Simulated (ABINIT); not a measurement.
# AgBr (Fm-3m) in ABINIT: notebook, part 2 of 2

ABINIT 10.8.3 (patched build). The steps go on from the part before.

**5. Band structure, LDA-PZ**

Input file run.abi:

```
# Datasets: ground state, then fixed potential
ndtset 2

# Pseudopotentials
pp_dirpath "./"
pseudos "Ag.LDA_PW-JTH.xml, Br.LDA_PW-JTH.xml"

# Structure
acell 4.059005056 4.059005056 4.059005056 Angstrom
rprim
     0.0000000000     0.7071067812     0.7071067812
     0.7071067812     0.0000000000     0.7071067812
     0.7071067812     0.7071067812     0.0000000000
ntypat 2
znucl 47 35
natom 2
typat 1 2
xcart
     0.0000000000     0.0000000000     0.0000000000
     2.8701500000     2.8701500000     2.8701500000 Angstrom

# Plane-wave basis
ecut 17.0
pawecutdg 34.0

# Exchange and correlation
ixc 2

# Bands and occupations
occopt 3
tsmear 0.00183747

# SCF cycle
nstep 100

# Output
iomode 3
prtwf 0
prteig 0
prtebands 0
prtden1 1
prtvha1 1
prtvclmb1 1
prtpot1 1

# Dataset 1
kptopt1 1
ngkpt1 8 8 8
nshiftk1 1
shiftk1 0.0 0.0 0.0
nband1 13
tolvrs1 1.0e-9

# Dataset 2: bands along G-X-W-K-G-L-U-W-L-K
iscf2 -2
getden2 1
nband2 19
nbdbuf2 4
tolwfr2 1.0e-11
kptopt2 -9
ndivsm2 8
prteig2 1
prtvol2 -3
kptbounds2
     0.0000000000     0.0000000000     0.0000000000
     0.5000000000     0.0000000000     0.5000000000
     0.5000000000     0.2500000000     0.7500000000
     0.3750000000     0.3750000000     0.7500000000
     0.0000000000     0.0000000000     0.0000000000
     0.5000000000     0.5000000000     0.5000000000
     0.6250000000     0.2500000000     0.6250000000
     0.5000000000     0.2500000000     0.7500000000
     0.5000000000     0.5000000000     0.5000000000
     0.3750000000     0.3750000000     0.7500000000
```

Potentials or basis: JTH PAW LDA v2.0.

Started as:

```
abinit run.abi > log 2>&1
```

run.abo:

```text
.Version 10.8.3 of ABINIT
 DATASET    1 : space group Fm -3 m (#225); Bravais cF (face-center cubic)
================================================================================
 Values of the parameters that define the memory need for DATASET  1.
     intxc =       0    ionmov =       0      iscf =      17    lmnmax =      18
     lnmax =       6     mgfft =      30  mpssoang =       3    mqgrid =    3001
     natom =       2  nloc_mem =       2    nspden =       1   nspinor =       1
    nsppol =       1      nsym =      48    n1xccc =       1    ntypat =       2
    occopt =       3   xclevel =       1
       mpw =        1084          nfft =       27000          nkpt =          29
 PAW method is used; the additional fine FFT grid is defined by:
   mgfftf=        45    nfftf =     91125
================================================================================
================================================================================

 DATASET    2 : space group Fm -3 m (#225); Bravais cF (face-center cubic)
================================================================================
 Values of the parameters that define the memory need for DATASET  2.
     intxc =       0    ionmov =       0      iscf =      -2    lmnmax =      18
     lnmax =       6     mgfft =      30  mpssoang =       3    mqgrid =    3001
     natom =       2  nloc_mem =       2    nspden =       1   nspinor =       1
    nsppol =       1      nsym =      48    n1xccc =       1    ntypat =       2
    occopt =       3   xclevel =       1
       mpw =        1084          nfft =       27000          nkpt =         139
 PAW method is used; the additional fine FFT grid is defined by:
   mgfftf=        45    nfftf =     91125
================================================================================
================================================================================

--------------------------------------------------------------------------------
------------- Echo of variables that govern the present computation ------------
--------------------------------------------------------------------------------
 -outvars: echo values of preprocessed input variables --------
            acell      7.6704078995E+00  7.6704078995E+00  7.6704078995E+00 Bohr
              amu      1.07868200E+02  7.99040000E+01
             ecut      1.70000000E+01 Hartree
           getden1          0
           getden2          1
             iscf1         17
             iscf2         -2
              ixc           2
           jdtset        1    2
           kptopt1          1
           kptopt2         -9
         kptrlatt        8    0    0      0    8    0      0    0    8
          kptrlen1     6.13632632E+01
          kptrlen2     3.00000000E+01
            natom           2
            nband1         13
            nband2         19
           nbdbuf1          0
           nbdbuf2          4
           ndtset           2
           ndivsm1          0
           ndivsm2          8
            ngfft          30      30      30
          ngfftdg          45      45      45
             nkpt1         29
             nkpt2        139
            nstep         100
             nsym          48
           ntypat           2
           occopt           3
        pawecutdg      3.40000000E+01 Hartree
        prtebands           0
           prteig1          0
           prteig2          1
           prtpot1          1
           prtpot2          0
         prtvclmb1          1
         prtvclmb2          0
           prtvha1          1
           prtvha2          0
[... 1367 lines left out ...]
  3.4328E-01  4.0991E-01  4.9582E-01  5.9298E-01  6.5685E-01  6.6114E-01
  6.8285E-01
 Non-SCF case, kpt  139 (  0.37500  0.37500  0.75000), residuals and eigenvalues=
  2.17E-12  6.92E-13  6.27E-13  9.53E-12  5.85E-12  7.51E-13  2.75E-12  6.70E-13
  2.03E-12  8.42E-13  2.95E-12  5.63E-12  1.22E-12  2.00E-12  2.29E-12  3.20E-08
  6.97E-06  4.34E-05  9.42E-05
 -5.1831E-01 -1.3760E-01 -1.3463E-01 -1.2137E-01 -7.9811E-02 -7.1715E-02
 -6.3419E-02 -5.6890E-02 -2.5769E-02  1.1993E-01  2.6460E-01  3.1555E-01
  3.5017E-01  4.0634E-01  5.0098E-01  5.9465E-01  6.5165E-01  6.7620E-01
  6.8084E-01

--- !ResultsGS
iteration_state: {dtset: 2, }
comment   : Summary of ground state results
lattice_vectors:
- [  0.0000000,   5.4237974,   5.4237974, ]
- [  5.4237974,   0.0000000,   5.4237974, ]
- [  5.4237974,   5.4237974,   0.0000000, ]
lattice_lengths: [   7.67041,    7.67041,    7.67041, ]
lattice_angles: [ 60.000,  60.000,  60.000, ] # degrees, (23, 13, 12)
lattice_volume:   3.1910998E+02
convergence: {deltae:  0.000E+00, res2:  0.000E+00, residm:  9.980E-12, diffor:  0.000E+00, }
etotal    :  -5.20590403E+01
entropy   :   0.00000000E+00
fermie    :   2.90654669E-02
cartesian_stress_tensor: null
pressure_GPa: null
xred      :
- [  0.0000E+00,   0.0000E+00,   0.0000E+00, Ag]
- [  5.0000E-01,   5.0000E-01,   5.0000E-01, Br]
cartesian_forces: null
force_length_stats: {min: null, max: null, mean: null, }
...

 Integrated electronic density in atomic spheres:
 ------------------------------------------------
 Atom  Sphere_radius  Integrated_density
    1        2.51516          9.65824167
    2        2.20919          4.88107814

================================================================================

 ----iterations are completed or convergence reached----

 Mean square residual over all n,k,spin=   33.283E-13; max=  99.798E-13
 reduced coordinates (array xred) for    2 atoms
       0.000000000000      0.000000000000      0.000000000000
       0.500000000000      0.500000000000      0.500000000000

 cartesian coordinates (angstrom) at end:
    1      0.00000000000000     0.00000000000000     0.00000000000000
    2      2.87015000002269     2.87015000002269     2.87015000002269
 length scales=  7.670407899515  7.670407899515  7.670407899515 bohr
              =  4.059005056000  4.059005056000  4.059005056000 angstroms
 Eigenvalues (hartree) for nkpt= 139  k points:
 kpt#   1, nband= 19, wtk=  1.00000, kpt=  0.0000  0.0000  0.0000 (reduced coord)
  -0.53697   -0.08548   -0.08548   -0.08541   -0.08541   -0.08541   -0.05138   -0.05138
  -0.05138    0.03301    0.38228    0.38228    0.38228    0.42352    0.44407    0.44407
   0.44407    0.49898    0.49898
 kpt#   2, nband= 19, wtk=  1.00000, kpt=  0.0217  0.0000  0.0217 (reduced coord)
  -0.53687   -0.08706   -0.08559   -0.08559   -0.08546   -0.08546   -0.05124   -0.05124
  -0.05094    0.03482    0.37928    0.38117    0.38117    0.42719    0.43529    0.44599
   0.44599    0.49917    0.50687
 kpt#   3, nband= 19, wtk=  1.00000, kpt=  0.0435  0.0000  0.0435 (reduced coord)
  -0.53659   -0.09132   -0.08609   -0.08609   -0.08561   -0.08537   -0.05085   -0.05085
  -0.04991    0.04004    0.37228    0.37825    0.37825    0.41671    0.43619    0.45136
   0.45136    0.49974    0.52267
 kpt#   4, nband= 19, wtk=  1.00000, kpt=  0.0652  0.0000  0.0652 (reduced coord)
  -0.53613   -0.09732   -0.08685   -0.08685   -0.08585   -0.08524   -0.05028   -0.05028
  -0.04870    0.04810    0.36387    0.37437    0.37437    0.39524    0.44793    0.45930
   0.45930    0.50069    0.53912
 kpt#   5, nband= 19, wtk=  1.00000, kpt=  0.0870  0.0000  0.0870 (reduced coord)
[... 525 lines left out ...]
  -0.01288    0.13970    0.24752    0.30737    0.32720    0.42218    0.49058    0.57553
   0.62492    0.65909    0.69256
 kpt# 137, nband= 19, wtk=  1.00000, kpt=  0.3929  0.3929  0.7143 (reduced coord)
  -0.51840   -0.14560   -0.13290   -0.12487   -0.07846   -0.07227   -0.06305   -0.05200
  -0.01724    0.13251    0.25524    0.30933    0.33555    0.41533    0.49241    0.58638
   0.64236    0.65920    0.68747
 kpt# 138, nband= 19, wtk=  1.00000, kpt=  0.3839  0.3839  0.7321 (reduced coord)
  -0.51833   -0.14146   -0.13363   -0.12317   -0.07911   -0.07199   -0.06296   -0.05547
  -0.02156    0.12590    0.26090    0.31227    0.34328    0.40991    0.49582    0.59298
   0.65685    0.66114    0.68285
 kpt# 139, nband= 19, wtk=  1.00000, kpt=  0.3750  0.3750  0.7500 (reduced coord)
  -0.51831   -0.13760   -0.13463   -0.12137   -0.07981   -0.07171   -0.06342   -0.05689
  -0.02577    0.11993    0.26460    0.31555    0.35017    0.40634    0.50098    0.59465
   0.65165    0.67620    0.68084

== END DATASET(S) ==============================================================
================================================================================

 -outvars: echo values of variables after computation  --------
            acell      7.6704078995E+00  7.6704078995E+00  7.6704078995E+00 Bohr
           etotal1    -5.2059040285E+01
            fcart1    -0.0000000000E+00 -0.0000000000E+00 -0.0000000000E+00
                      -0.0000000000E+00 -0.0000000000E+00 -0.0000000000E+00
            rprim      0.0000000000E+00  7.0710678120E-01  7.0710678120E-01
                       7.0710678120E-01  0.0000000000E+00  7.0710678120E-01
                       7.0710678120E-01  7.0710678120E-01  0.0000000000E+00
           strten1     1.4436370828E-04  1.4436370828E-04  1.4436370828E-04
                       0.0000000000E+00  0.0000000000E+00  0.0000000000E+00
           xangst      0.0000000000E+00  0.0000000000E+00  0.0000000000E+00
                       2.8701500000E+00  2.8701500000E+00  2.8701500000E+00
             xred      0.0000000000E+00  0.0000000000E+00  0.0000000000E+00
                       5.0000000000E-01  5.0000000000E-01  5.0000000000E-01
 Calculation completed.
```

What came out:

* Free energy: -1416.5987 eV
* Pressure: -4.2 GPa
* Band gap on the k mesh: 0.37 eV, indirect (least direct gap 2.30 eV)
* Band gap along the path: 0.37 eV, indirect (least direct gap 2.30 eV)
* Valence electrons inside the program's atomic spheres: Ag 9.66; Br 4.88

Levels at the corners of the path, in eV from the valence-band top:
| point | band 7 | band 8 | band 9 | band 10 | band 11 | band 12 |
| --- | --- | --- | --- | --- | --- | --- |
| Γ | -1.93 | -1.93 | -1.93 | 0.37 | 9.87 | 9.87 |
| X | -2.43 | -2.43 | -2.34 | 1.33 | 6.93 | 8.84 |
| W | -2.33 | -2.33 | -1.60 | 3.59 | 6.92 | 7.52 |
| K | -2.26 | -2.08 | -1.23 | 2.73 | 6.67 | 8.05 |
| Γ | -1.93 | -1.93 | -1.93 | 0.37 | 9.87 | 9.87 |
| L | -2.20 | 0.00 | 0.00 | 3.49 | 6.37 | 6.59 |
| U | -2.26 | -2.08 | -1.23 | 2.73 | 6.67 | 8.05 |
| W | -2.33 | -2.33 | -1.60 | 3.59 | 6.92 | 7.52 |
| L | -2.20 | 0.00 | 0.00 | 3.49 | 6.37 | 6.59 |
| K | -2.26 | -2.08 | -1.23 | 2.73 | 6.67 | 8.05 |

**6. Summary**

```csv
task,level,potentials or basis,spin,gap on the mesh (eV),pressure (GPa)
equation of state,SOGGA,JTH PAW PBE v2.0,off,-,-
equation of state,RPBE,JTH PAW PBE v2.0,off,-,-
band structure,RPBE,JTH PAW PBE v2.0,"SOC, no magnetisation",0.75,5.1
band structure,LDA-PZ,JTH PAW LDA v2.0,off,0.37,-4.2
```

Alike in all rows: cell as given; k mesh 8 × 8 × 8; cutoff (eV) 463; smearing fermi-dirac 0.05 eV.

Caveats: the PAW data sets were made with another functional, which shifts forces and pressure a little (some runs); pressures at fixed basis lie under the slope of the energies (some runs).

Total energies depend on the potentials used, so only differences within one code and one set of settings carry meaning.
